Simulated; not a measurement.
## TiSe under changes of volume

One of the cells (26.120 Å³/atom); the others are scaled copies at fixed shape and fractional positions:

```
Se Ti
1.0
     4.17836    0.00000    0.00000
     0.00000    4.17836    0.00000
     0.00000    0.00000    5.98442
Se Ti
2 2
Direct
  0.00000 0.50000 0.76056
  0.50000 0.00000 0.23944
  0.00000 0.00000 0.00000
  0.50000 0.50000 0.00000
```

The cell comes from a database or a generator and needn't be the stable form of this composition.

```yaml
Program: an electronic-structure code
Functional: PBE
Potentials_or_basis: built-in PAW
Cutoff: "420 eV (not typed: the program's choice for these potentials)"
k_mesh: 7 × 7 × 5
Occupations: fermi-dirac, width 0.05 eV
Spin: no spin polarisation
```

```tsv
volume (Å³/atom)	energy over the lowest point (meV/atom)	pressure (GPa)	largest force (eV/Å)
24.553	20.44	4.6	0.763
25.075	8.36	2.9	0.487
25.598	1.73	1.3	0.233
26.120	0.00	-0.1	0.002
26.642	2.68	-1.4	0.220
27.165	?	?	?
27.687	19.51	-3.6	0.607
```

Task: What does the run at 27.165 Å³/atom give?

Result: Energy over the lowest point 9.31 meV/atom; pressure -2.6 GPa; largest force 0.421 eV/Å.

Worked out: A Birch-Murnaghan fit of order 3 (a polynomial in V^(-2/3)) to the other rows has its minimum at 26.05 Å³/atom with B0 = V·E''(V) = 68 GPa and B' = 4.3 at fixed shape and positions, which overstates the stiffness. It gives 9.32 meV/atom at 27.165 Å³/atom, against the run's 9.31, and -dE/dV = -2.6 GPa, against -2.6.

Energies are extrapolated to zero smearing.

Caveats: this functional lacks dispersion, which binds the layers, so the pressure and a relaxed spacing across them are unreliable.

Cost: 7 timed runs behind this (PBE single point; inputs of 4 atoms) needed 5.5 to 8.4 s of wall time each (median 6.8 s), on 2 threads of Intel Xeon at 2.5 GHz (Skylake/Cascade Lake). Launch command: `dft run input.yaml --threads 2 --pin off --max-ram 5120MiB --backend cpu --events-out ev --progress --plain --runs-dir out`. The hosts were shared, so the times are rough. The program was a development build.
